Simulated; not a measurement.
# CaSb2: further runs on the relaxed cell

The task here is to estimate one member of a computed series from the others.

Computed with an electronic-structure code (DFT PBE, scalar-relativistic, plane waves, PAW, unless a step's input says otherwise).

1 further run of the same task is left out (set aside as unsound or not needed).

### The structure to begin with

It takes space group P2_1/m (No. 11, monoclinic). Conventional cell: a = 4.670 Å, b = 4.290 Å, c = 8.883 Å, α = 90.00°, β = 104.96°, γ = 90.00°. Ca (site symmetry m) is surrounded by 10 Sb at 3.26 to 3.67 Å. Sb (site symmetry m) is surrounded by 4 Sb at 3.14 to 3.22 Å and 4 Ca at 3.33 to 3.38 Å. Sb (site symmetry m) has 2 Sb at 2.99 Å and 4 Ca at 3.26 Å as nearest neighbours.

Coordinates:

```
CELL_PARAMETERS angstrom
4.66973 0.00000 -0.07428
0.00000 4.28952 0.00000
-2.15631 0.00000 8.61741
ATOMIC_POSITIONS crystal
Ca 0.39750 0.25000 0.29105
Ca 0.60250 0.75000 0.70895
Sb 0.76247 0.25000 0.01334
Sb 0.23753 0.75000 0.98666
Sb 0.05974 0.25000 0.62152
Sb 0.94026 0.75000 0.37848
```

It goes back to an entry of the Materials Project.

This cell was relaxed beforehand with the same method: volume 28.65 Å³/atom, gap on the mesh none (metal).

The first run:

input.yaml reads:

```yaml
crystal:
  lattice:
    - [4.6697307611, 0.0, -0.0742754453]
    - [0.0, 4.2895247406, 0.0]
    - [-2.1563119494, 0.0, 8.6174055755]
  atoms:
    - { symbol: Ca, position: [0.3974951725, 0.25, 0.2910480332] }
    - { symbol: Ca, position: [0.6025048275, 0.75, 0.7089519668] }
    - { symbol: Sb, position: [0.7624710898, 0.25, 0.0133399935] }
    - { symbol: Sb, position: [0.2375289102, 0.75, 0.9866600065] }
    - { symbol: Sb, position: [0.0597363653, 0.25, 0.6215150106] }
    - { symbol: Sb, position: [0.9402636347, 0.75, 0.3784849894] }
basis:
  ecutwfc: 420
kpoints:
  mp_grid: { grid: [8, 8, 4] }
hamiltonian:
  xc: pbesol
scf:
  occupations: { method: gaussian, width: 0.1 }
output:
  forces: true
  stress: true
  eigenvalues: true
relax:
  adjacent_minimum: "off"
  f_tol: 0.005
  max_steps: 50
  cell: { stress_tol: 0.05 }
```

On the command line:

```bash
$ dft run input.yaml --threads 4 --pin off --max-ram 10240MiB --backend cpu --events-out ev --progress --plain --runs-dir out
```

Among the steps run: Relaxing with PBEsol; Relaxing with PBE+D3(BJ); Relaxing with LDA; The cell under r2SCAN.

One table of the session follows, with a row left open; its other results are not shown here.

It belongs to the step «One structure, several functionals». 

```
functional  a (Å)  b (Å)  c (Å)  volume (Å³/atom)
       PBE  4.670  4.290  8.883             28.65
    PBEsol      ?      ?      ?                 ?
PBE+D3(BJ)  4.584  4.246  8.621             26.95
       LDA  4.529  4.204  8.564             26.20
    r2SCAN  4.757  4.194  9.201             29.34
```

Q: Estimate the row for PBEsol from the others.

As computed: a (Å): 4.594; b (Å): 4.237; c (Å): 8.667; volume (Å³/atom): 27.11. In the column «a (Å)» it lies between PBE+D3(BJ) (4.584) and PBE (4.670).

Wall-clock times with 6 atoms in the input, where recorded: LDA cell relaxation, 86 s; PBE+D3(BJ) cell relaxation, 88 s; PBEsol cell relaxation, 1.7 min; PBE cell relaxation, 2.6 min; r2SCAN cell relaxation, 6.4 min. They ran on 4 threads of Arm Neoverse V1. The times give a sense of scale, and aren't a controlled comparison. The hosts were shared, and the program was a development build.
